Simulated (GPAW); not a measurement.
# ZrO2 (Fm-3m) in GPAW: notebook, part 2 of 2

GPAW 26.7.0.

## (4) Band structure, LDA

run.py

```python
from ase.dft.bandgap import bandgap
from ase.io import read, write
from ase.units import GPa
from gpaw import GPAW, PW, setup_paths

setup_paths.insert(0, '.')

atoms = read('ZrO2.cif')

calc = GPAW(mode=PW(800),
            xc='LDA',
            kpts={'size': (7, 7, 7), 'gamma': True},
            occupations={'name': 'fermi-dirac', 'width': 0.05},
            nbands=24,
            convergence={'density': 1e-05, 'energy': 1e-05},
            maxiter=150,
            txt='gpaw.txt')
atoms.calc = calc
energy = atoms.get_potential_energy()
forces = atoms.get_forces()
stress = atoms.get_stress()
calc.write('gs.gpw')
write('result.traj', atoms)
print(f'Energy: {energy:.6f} eV')
print('Forces (eV/A):')
print(forces.round(4))
print('Stress (GPa):', (stress / GPa).round(3))
print('Fermi level:', round(calc.get_fermi_level(), 4), 'eV')
print(f'Gap: {bandgap(calc)[0]:.4f} eV, direct: {bandgap(calc, direct=True)[0]:.4f} eV')

path = atoms.cell.bandpath('GXWKGLUWLK,UX', npoints=60, eps=1e-4)
bs_calc = calc.fixed_density(kpts=path, symmetry='off', nbands=35,
                             convergence={'bands': 'CBM+6.0', 'eigenstates': 1e-6}, txt='bands.txt')
bs = bs_calc.band_structure()
bs.write('bs.json')
print(f'Gap on the path: {bandgap(bs_calc)[0]:.4f} eV')
```

ZrO2.cif

```cif
data_ZrO2
_cell_length_a 3.59927634
_cell_length_b 3.59927634
_cell_length_c 3.59927634
_cell_angle_alpha 60.00000000
_cell_angle_beta 60.00000000
_cell_angle_gamma 60.00000000
_space_group_name_H-M_alt 'P1'
_space_group_name_Hall 'P 1'
_space_group_IT_number 1
loop_
_space_group_symop_operation_xyz
'x,y,z'
loop_
_atom_site_label
_atom_site_type_symbol
_atom_site_symmetry_multiplicity
_atom_site_Wyckoff_symbol
_atom_site_fract_x
_atom_site_fract_y
_atom_site_fract_z
_atom_site_occupancy
Zr1 Zr 1 a 0.0000000000 0.0000000000 0.0000000000 1
O1 O 1 a 0.7500000000 0.7500000000 0.7500000000 1
O2 O 1 a 0.2500000000 0.2500000000 0.2500000000 1
```

Potentials or basis: PAW data sets generated in the run's folder for this functional, pw.

Started as:

```console
$ gpaw-setup -f LDA O Zr
$ OMP_NUM_THREADS=1 python run.py
```

gpaw.txt:

```text
__  _  _
 | _ |_)|_||  |
 |__||  | ||/\| - 26.7.0

Input parameters:
  mode=PW(ecut=800.0),
  convergence={'density': 1e-05, 'energy': 1e-05},
  kpts=MonkhorstPack(size=(7, 7, 7), gamma=True),
  maxiter=150,
  nbands=24,
  occupations=Occupations(name='fermi-dirac', width=0.05),
  xc=XC(name='LDA')

Diagonalizing LCAO Hamiltonian
Converting LCAO to pw mode

                      O

            O
       Zr

Atoms  # Å, Bohr magnetons
|   | symbol |        x |        y |        z |    initial magnetic moments |
|---|--------|----------|----------|----------|-----------------------------|
| 0 |     Zr | 0.000000 | 0.000000 | 0.000000 | ( 0.0000,  0.0000,  0.0000) |
| 1 |      O | 5.398915 | 3.117065 | 2.204098 | ( 0.0000,  0.0000,  0.0000) |
| 2 |      O | 1.799638 | 1.039022 | 0.734699 | ( 0.0000,  0.0000,  0.0000) |

Unit cell  # Å
| periodic |        x |        y |        z |  lengths |    angles |
|----------|----------|----------|----------|----------|-----------|
|      yes | 3.599276 | 0.000000 | 0.000000 | 3.599276 | 60.000000 |
|      yes | 1.799638 | 3.117065 | 0.000000 | 3.599276 | 60.000000 |
|      yes | 1.799638 | 1.039022 | 2.938797 | 3.599276 | 60.000000 |

Number of symmetries: 48
Symmetry operations  # r_c * U_cc + t_c -> r_c
|    | kind |            matrix            |
|----|------|------------------------------|
|  0 |  σ   |  1, 0, 0,  1, 0,-1,  1,-1, 0 |
|  1 |  C2  |  1, 0, 0,  1,-1, 0,  1, 0,-1 |
|  2 |  E   |  1, 0, 0,  0, 1, 0,  0, 0, 1 |
|  3 |  σ   |  1, 0, 0,  0, 0, 1,  0, 1, 0 |
|  4 |  C4  |  1, 0,-1,  1, 0, 0,  1,-1, 0 |
|  5 |  S6  |  1, 0,-1,  1,-1, 0,  1, 0, 0 |
[... 177 lines left out ...]
|iter:   1| |  -34.927891 | +0.10 |       |
|iter:   2| |  -33.785061 | -1.69 | -0.81 |
|iter:   3| |  -30.913588 | -0.86 | -0.87 |
|iter:   4| |  -30.874892 | -2.65 | -1.46 |
|iter:   5| |  -30.863916 | -3.26 | -1.72 |
|iter:   6| |  -30.863187 | -4.43 | -2.72 |
|iter:   7| |  -30.863188 | -6.10 | -3.38 |
|iter:   8| |  -30.863189c| -7.21 | -3.78 |
|iter:   9| |  -30.863189c| -8.50c| -4.72 |
|iter:  10| |  -30.863189c| -9.87c| -5.64c|

Converged in 10 steps
Energy contributions relative to reference atoms: (reference = -101842.378832)

Energy contributions:
  Kinetic:          19.033524
  Coulomb:         -23.777669
  Zero:              0.583833
  External:          0.000000
  Xc:              -26.702876
  Entropy:          -0.000000
  Spinorbit:         0.000000
  ----------------------------
  Free energy:     -30.863189
  Extrapolated:    -30.863189

dipole moment: (-26.383340, -15.232428, -10.770953)  # |e|*Ang

Fermi level: 8.748
Eigenvalues  # (at kpt = [0.000, 0.000, 0.000])
| band index |      eig [eV] | occ [0-2] |
|------------|---------------|-----------|
|          0 |       -40.104 |     2.000 |
|        ... |               |           |
|          4 |       -10.141 |     2.000 |
|          5 |        -7.465 |     2.000 |
|          6 |         2.517 |     2.000 |
|          7 |         2.517 |     2.000 |
|          8 |         2.517 |     2.000 |
|          9 |         7.244 |     2.000 |
[... 8 lines left out ...]
|         18 |        21.852 |     0.000 |
|         19 |        21.852 |     0.000 |
|        ... |               |           |
|         23 |        31.453 |     0.000 |

Gap: 3.335 eV
Transition (v -> c):
  (s=0, k=15, n=11, [0.43, 0.43, -0.14]) -> (s=0, k=0, n=12, [0.00, 0.00, 0.00])
Direct/indirect transitions are different
Direct gap: 3.787 eV
Transition at: (s=0, k=0, n=11, [0.00, 0.00, 0.00])

Forces  # eV/Ang
|        x |        y |        z |
|----------|----------|----------|
|  0.00000 |  0.00000 | -0.00000 |  # Zr   0
| -0.00000 | -0.00000 | -0.00000 |  # O    1
|  0.00000 |  0.00000 |  0.00000 |  # O    2

Stress tensor  # eV/Ang^3
|         x |         y |         z |
|-----------|-----------|-----------|
|  0.075398 | -0.000000 | -0.000000 |
| -0.000000 |  0.075398 | -0.000000 |
| -0.000000 | -0.000000 |  0.075398 |

# Writing to gs.gpw (mode='')
```

stdout:

```text
Energy: -30.863189 eV
Forces (eV/A):
[[ 0.  0. -0.]
 [-0. -0. -0.]
 [ 0.  0.  0.]]
Stress (GPa): [12.08 12.08 12.08 -0.   -0.   -0.  ]
Fermi level: 8.7475 eV
Gap: 3.3347 eV, direct: 3.7866 eV
Gap on the path: 3.2456 eV
```

What came out:

```
Free energy             : -30.8632 eV
Pressure                : -12.1 GPa
Band gap on the k mesh  : 3.33 eV, indirect (least direct gap 3.79 eV)
Band gap along the path : 3.25 eV, indirect (least direct gap 3.66 eV)
```

Levels at the corners of the path, in eV from the valence-band top:
```csv
point,band 9,band 10,band 11,band 12,band 13,band 14,band 15,band 16
Γ,-5.27,-0.54,-0.54,-0.54,3.25,3.25,6.38,9.39
X,-3.18,-1.52,-1.52,0.00,3.66,4.66,5.86,7.28
W,-2.40,-2.40,-1.38,-0.20,4.35,4.50,6.30,6.30
K,-3.11,-2.23,-1.22,-0.34,3.92,4.67,6.18,6.71
Γ,-5.27,-0.54,-0.54,-0.54,3.25,3.25,6.38,9.39
L,-2.57,-2.51,-1.66,-1.66,3.91,3.91,6.12,8.47
U,-3.11,-2.23,-1.22,-0.34,3.92,4.67,6.18,6.71
W,-2.40,-2.40,-1.38,-0.20,4.35,4.50,6.30,6.30
L,-2.57,-2.51,-1.66,-1.66,3.91,3.91,6.12,8.47
K,-3.11,-2.23,-1.22,-0.34,3.92,4.67,6.18,6.71
U,-3.11,-2.23,-1.22,-0.34,3.92,4.67,6.18,6.71
X,-3.18,-1.52,-1.52,0.00,3.66,4.66,5.86,7.28
```

Caveat: the mesh misses the band edges, which the band path finds closer together.

## (5) Band structure, PBE+U

Edit run.py of step 4 so:

```diff
@@ -1,14 +1,21 @@
 from ase.dft.bandgap import bandgap
-from ase.io import read, write
+from ase.io import write
+from ase.spacegroup import crystal
 from ase.units import GPa
-from gpaw import GPAW, PW, setup_paths
+from gpaw import GPAW, PW
 
-setup_paths.insert(0, '.')
-
-atoms = read('ZrO2.cif')
+# Zr 4a
+# O 8c
+atoms = crystal(['Zr', 'O'],
+                basis=[[0.0, 0.0, 0.0],
+                       [0.25, 0.25, 0.75]],
+                spacegroup=225, setting=1,  # Fm-3m
+                cellpar=[5.09014541, 5.09014541, 5.09014541, 90.0, 90.0, 90.0],
+                primitive_cell=True)
 
 calc = GPAW(mode=PW(800),
-            xc='LDA',
+            xc='PBE',
             kpts={'size': (7, 7, 7), 'gamma': True},
             occupations={'name': 'fermi-dirac', 'width': 0.05},
+            setups={'Zr': ':d,6.0'},
             nbands=24,
@@ -30,3 +37,3 @@
 
-path = atoms.cell.bandpath('GXWKGLUWLK,UX', npoints=60, eps=1e-4)
+path = atoms.cell.bandpath('GXWKGLUWLK,UX', npoints=100, eps=1e-4)
 bs_calc = calc.fixed_density(kpts=path, symmetry='off', nbands=35,
```

Potentials or basis: GPAW PAW data sets (gpaw-data 1.2.1), pw.

Started as:

```console
$ OMP_NUM_THREADS=1 python run.py
```

Results (log left out):

```
Free energy             : -24.3485 eV
Pressure                : 14.7 GPa
Band gap on the k mesh  : 5.09 eV, indirect (least direct gap 5.20 eV)
Band gap along the path : 4.90 eV, direct
```

Levels at the corners of the path, in eV from the valence-band top:
```
point  band 9  band 10  band 11  band 12  band 13  band 14  band 15  band 16
    Γ   -4.96    -0.57    -0.57    -0.57     5.35     5.35     6.19    10.62
    X   -3.33    -1.23    -1.23     0.00     4.90     7.09     7.14     8.53
    W   -2.36    -2.36    -1.07    -0.21     5.72     6.70     7.49     7.49
    K   -3.17    -1.93    -1.08    -0.31     5.29     6.92     7.41     7.94
    Γ   -4.96    -0.57    -0.57    -0.57     5.35     5.35     6.19    10.62
    L   -2.68    -2.59    -1.75    -1.75     5.96     5.96     7.47     8.72
    U   -3.17    -1.93    -1.08    -0.31     5.29     6.92     7.41     7.94
    W   -2.36    -2.36    -1.07    -0.21     5.72     6.70     7.49     7.49
    L   -2.68    -2.59    -1.75    -1.75     5.96     5.96     7.47     8.72
    K   -3.17    -1.93    -1.08    -0.31     5.29     6.92     7.41     7.94
    U   -3.17    -1.93    -1.08    -0.31     5.29     6.92     7.41     7.94
    X   -3.33    -1.23    -1.23     0.00     4.90     7.09     7.14     8.53
```

Caveat: the mesh misses the band edges, which the band path finds closer together.

## (6) Equation of state, LDA

run.py

```python
from ase import Atoms
from ase.eos import EquationOfState
from ase.io import Trajectory
from ase.units import GPa
from gpaw import GPAW, PW, setup_paths

setup_paths.insert(0, '.')

atoms = Atoms(['Zr', 'O', 'O'],
              cell=[[0.0, 2.5450727058, 2.5450727058],
                    [2.5450727058, 0.0, 2.5450727058],
                    [2.5450727058, 2.5450727058, 0.0]],
              scaled_positions=[[0.0, 0.0, 0.0],
                                [0.75, 0.75, 0.75],
                                [0.25, 0.25, 0.25]],
              pbc=True)

traj = Trajectory('eos.traj', 'w')
volumes, energies = [], []
for x in [0.94, 0.96, 0.98, 1.0, 1.02, 1.04, 1.06]:
    a = atoms.copy()
    a.set_cell(atoms.cell * x**(1 / 3), scale_atoms=True)
    calc = GPAW(mode=PW(800),
                xc='LDA',
                kpts={'size': (7, 7, 7), 'gamma': True},
                occupations={'name': 'fermi-dirac', 'width': 0.05},
                nbands=24,
                convergence={'density': 1e-05, 'energy': 1e-05},
                maxiter=150,
                txt=f'eos-{x:.2f}.txt')
    a.calc = calc
    energies.append(a.get_potential_energy(force_consistent=True))
    volumes.append(a.get_volume())
    p = -a.get_stress()[:3].mean() / GPa
    calc.write(f'eos-{x:.2f}.gpw')
    traj.write(a)
    print(f'{x:.2f} {volumes[-1]:10.4f} A^3 {energies[-1]:14.6f} eV {p:9.3f} GPa', flush=True)

v0, e0, B = EquationOfState(volumes, energies, eos='birchmurnaghan').fit()
print(f'V0 = {v0:.4f} A^3, E0 = {e0:.6f} eV, B0 = {B / GPa:.2f} GPa')
```

Potentials or basis: PAW data sets generated in the run's folder for this functional, pw.

Started as:

```console
$ gpaw-setup -f LDA O Zr
$ OMP_NUM_THREADS=1 python run.py
```

Results (log left out):

| Quantity | Value |
| --- | --- |
| Equilibrium volume | 10.47 Å³/atom |
| Bulk modulus | 272 GPa |
| Pressure derivative of the bulk modulus | 4.3 |

Energy against volume, from the lowest point:
| volume (Å³/atom) | energy (meV/atom) |
| --- | --- |
| 10.331 | 0.99 |
| 10.551 | 0.00 |
| 10.770 | 6.48 |
| 10.990 | 19.70 |
| 11.210 | 38.97 |
| 11.430 | 63.63 |
| 11.650 | 93.07 |

## (7) Summary

```csv
task,level,potentials or basis,U,band path,band points,data set,gap on the mesh (eV),pressure (GPa),V0 of scaled cells (Å³/atom),B0 (GPa)
band structure,LDA,"JTH PAW 2.0, LDA, pw",-,"GXWKGLUWLK,UX",80,"O jth, Zr jth",3.33,-10.4,-,-
equation of state,SOGGA,"PAW data sets generated in the run's folder for this functional, pw",-,-,-,-,-,-,10.73,256
band structure,LDA,"PAW data sets generated in the run's folder for this functional, pw",-,"GXWKGLUWLK,UX",60,-,3.33,-12.1,-,-
band structure,PBE+U,"GPAW PAW data sets (gpaw-data 1.2.1), pw",Zr d U = 6 eV,"GXWKGLUWLK,UX",100,-,5.09,14.7,-,-
equation of state,LDA,"PAW data sets generated in the run's folder for this functional, pw",-,-,-,-,-,-,10.47,272
```

Alike in all rows: no spin polarisation; cell as given; k mesh 7 × 7 × 7; cutoff (eV) 800; smearing fermi-dirac 0.05 eV.

Caveats: the mesh misses the band edges, which the band path finds closer together (some runs); the program truncates these outside data sets (some runs).

Absolute energies hang on the potentials; compare differences alone.
